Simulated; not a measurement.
Computed properties of SrGaSiH

```xyz
4
Lattice="4.1881 0.0000 0.0000 -2.0940 3.6270 0.0000 0.0000 0.0000 5.0025" Properties=species:S:1:pos:R:3 pbc="T T T"
Sr    0.0000    0.0000    0.0000
Ga    2.0940    1.2090    2.7484
Si    0.0000    2.4180    2.2231
H     2.0940    1.2090    4.5178
```

Atom numbers follow the list: Sr1, Ga2, Si3, H4.

The cell is COD entry 4124020, as deposited and not checked against the literature; nothing was relaxed.

Methods: DFT, PBEsol, all-electron LAPW, scalar-relativistic; DFT, PBEsol, PAW with the program's default frozen-core files, scalar-relativistic; DFT, PBEsol, all-electron PAW with datasets made for the crystal, scalar-relativistic.

For LAPW: a Γ-centred 7×7×5 k mesh, Fermi–Dirac smearing of 0.02 eV, basis error target 0.5 meV/atom, no spin polarisation. PAW takes a cutoff of 420 eV at this cell (files made with PBE, cores remade for this functional). The crystal-made all-electron datasets (AE datasets) take a cutoff of 340 eV at this cell. The runs share mesh, smearing and spin set-up. Values come from LAPW unless marked.

Spin–orbit coupling is left out, which moves gradients at and beside heavy atoms by some per cent and at worst by a factor of two.

```
Pressure at this cell                       : -2.37 GPa
Smallest direct gap on the path             : 1.04 eV
Largest force                               : 0.0014 Ry/bohr on Si3
Bader charges (from the PAW run)            : Sr1 +1.35, Ga2 +0.08, Si3 -0.86, H4 -0.56 e
Field gradients Vzz (crystal-made datasets) : Sr1 3.41 (η = 0.00), Ga2 5.81 (η = 0.00), Si3 -2.68 (η = 0.00), H4 0.27 (η = 0.00) in 10²¹ V/m²
Band gap                                    : 0.36 eV, indirect from A (0, 0, 0.5) to M (0.5, 0, 0) (so small a gap may close at points that the mesh and path miss)
Volume per atom                             : 19.00 Å³
```

Problem. Löwdin charges (with 0.26 e of the cell spilling out of the atomic basis, so their sizes and signs hang on that basis): what does the calculation give?

Solution. Sr1 1.73, Ga2 -0.51, Si3 -0.66, H4 -0.30 e.

Problem. Predict this quantity. Stress xx, yy, zz (compression positive).

Solution. -2.30, -2.30, -2.51 GPa.

Run times: 3 timed runs behind this (inputs of 4 atoms) took 51 s to 2.2 min of wall time each, on one thread of AMD EPYC 7R43 (Zen 3). Launch command: `dft run input.yaml --threads 1 --pin off --max-ram 4096MiB --backend cpu --events-out ev --progress --plain --runs-dir out`. The hosts were shared with other jobs. The program was a development build.
